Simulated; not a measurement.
Geometry optimisation: input, command and trajectory.

```yaml
crystal:
  lattice:
    - [6.9957772231, 0.0, 0.0]
    - [-3.4978886116, 6.0585207944, 0.0]
    - [0.0, 0.0, 7.1529674861]
  atoms:
    - { symbol: P, position: [0.6666666667, 0.3333333333, 0.6477499894] }
    - { symbol: P, position: [0.3333333333, 0.6666666667, 0.1477499894] }
    - { symbol: I, position: [0.3353798406, 0.315906871, 0.4994173335] }
    - { symbol: I, position: [0.6646201594, 0.684093129, -0.0005826665] }
    - { symbol: I, position: [0.315906871, 0.9805270304, -0.0005826665] }
    - { symbol: I, position: [0.9805270304, 0.6646201594, 0.4994173335] }
    - { symbol: I, position: [0.684093129, 0.0194729696, 0.4994173335] }
    - { symbol: I, position: [0.0194729696, 0.3353798406, -0.0005826665] }
basis:
  ecutwfc: 420
kpoints:
  mp_grid: { grid: [6, 6, 4] }
hamiltonian:
  xc: pbesol
scf:
  occupations: { method: gaussian, width: 0.02 }
output:
  forces: true
  stress: true
  eigenvalues: true
relax:
  adjacent_minimum: "off"
  f_tol: 0.02
  max_steps: 50
  cell: { stress_tol: 0.03 }
```

```bash
dft run input.yaml --threads 2 --pin off --max-ram 5120MiB --backend cpu --events-out ev --progress --plain --runs-dir out
```

These are results of DFT PBEsol, scalar-relativistic, plane waves, PAW, not measurements.

Of 4 frames 4 are shown, positions in Å and forces in eV/Å; the SCF threshold varies from step to step. Steps run on the plane waves of an earlier cell, with a Pulay correction in the pressure. The basis is chosen afresh for the last frame, the zero of the energies, and can be on the way; energy and pressure step there, also at an unchanged geometry.

```xyz
8
Lattice="6.9958 0.0000 0.0000 -3.4979 6.0585 0.0000 0.0000 0.0000 7.1530" Properties=species:S:1:pos:R:3:forces:R:3 pbc="T T T" step=1 free_energy_over_end_meV_per_atom=0.69 pressure_GPa=-0.37
P     3.4979    2.0195    4.6333    0.0000    0.0000   -0.0560
P     0.0000    4.0390    1.0569    0.0000    0.0000   -0.0560
I     1.2412    1.9139    3.5723    0.0970    0.0050    0.0190
I     2.2567    4.1446   -0.0042   -0.0970   -0.0050    0.0190
I    -1.2198    5.9405   -0.0042    0.0530   -0.0810    0.0190
I     4.5348    4.0266    3.5723   -0.0440   -0.0870    0.0190
I     4.7176    0.1180    3.5723   -0.0530    0.0810    0.0190
I    -1.0369    2.0319   -0.0042    0.0440    0.0870    0.0190
8
Lattice="6.9613 0.0000 0.0000 -3.4806 6.0286 0.0000 0.0000 0.0000 7.1128" Properties=species:S:1:pos:R:3:forces:R:3 pbc="T T T" step=2 free_energy_over_end_meV_per_atom=0.28 pressure_GPa=0.14
P     3.4806    2.0095    4.6315    0.0000    0.0000   -0.0170
P     0.0000    4.0191    1.0751    0.0000    0.0000   -0.0170
I     1.2517    1.9063    3.5442   -0.0650   -0.0100    0.0060
I     2.2290    4.1223   -0.0122    0.0650    0.0100    0.0060
I    -1.2039    5.8978   -0.0122   -0.0410    0.0520    0.0060
I     4.5057    3.9915    3.5442    0.0240    0.0610    0.0060
I     4.6845    0.1308    3.5442    0.0410   -0.0520    0.0060
I    -1.0251    2.0371   -0.0122   -0.0240   -0.0610    0.0060
8
Lattice="6.9607 0.0000 0.0000 -3.4804 6.0282 0.0000 0.0000 0.0000 7.1136" Properties=species:S:1:pos:R:3:forces:R:3 pbc="T T T" step=3 free_energy_over_end_meV_per_atom=-0.08 pressure_GPa=-0.01
P     3.4804    2.0094    4.6201    0.0000    0.0000   -0.0050
P     0.0000    4.0188    1.0633    0.0000    0.0000   -0.0050
I     1.2385    1.9030    3.5485    0.0020    0.0000    0.0020
I     2.2418    4.1251   -0.0082   -0.0020    0.0000    0.0020
I    -1.2130    5.9071   -0.0082    0.0010   -0.0020    0.0020
I     4.5091    4.0041    3.5485   -0.0010   -0.0020    0.0020
I     4.6934    0.1211    3.5485   -0.0010    0.0020    0.0020
I    -1.0288    2.0241   -0.0082    0.0010    0.0020    0.0020
8
Lattice="6.9607 0.0000 0.0000 -3.4804 6.0282 0.0000 0.0000 0.0000 7.1136" Properties=species:S:1:pos:R:3:forces:R:3 pbc="T T T" step=4 free_energy_over_end_meV_per_atom=0.00 pressure_GPa=-0.01
P     3.4804    2.0094    4.6201    0.0000    0.0000   -0.0050
P     0.0000    4.0188    1.0633    0.0000    0.0000   -0.0050
I     1.2385    1.9030    3.5485    0.0020    0.0000    0.0020
I     2.2418    4.1251   -0.0082   -0.0020    0.0000    0.0020
I    -1.2130    5.9071   -0.0082    0.0010   -0.0020    0.0020
I     4.5091    4.0041    3.5485   -0.0010   -0.0020    0.0020
I     4.6934    0.1211    3.5485   -0.0010    0.0020    0.0020
I    -1.0288    2.0241   -0.0082    0.0010    0.0020    0.0020
```

It took 85 s on 2 threads of Arm Neoverse V2, with other jobs on the host, peak memory 0.75 GiB.

 The cell holds molecules, and where no dispersion correction was added their binding is poorly described.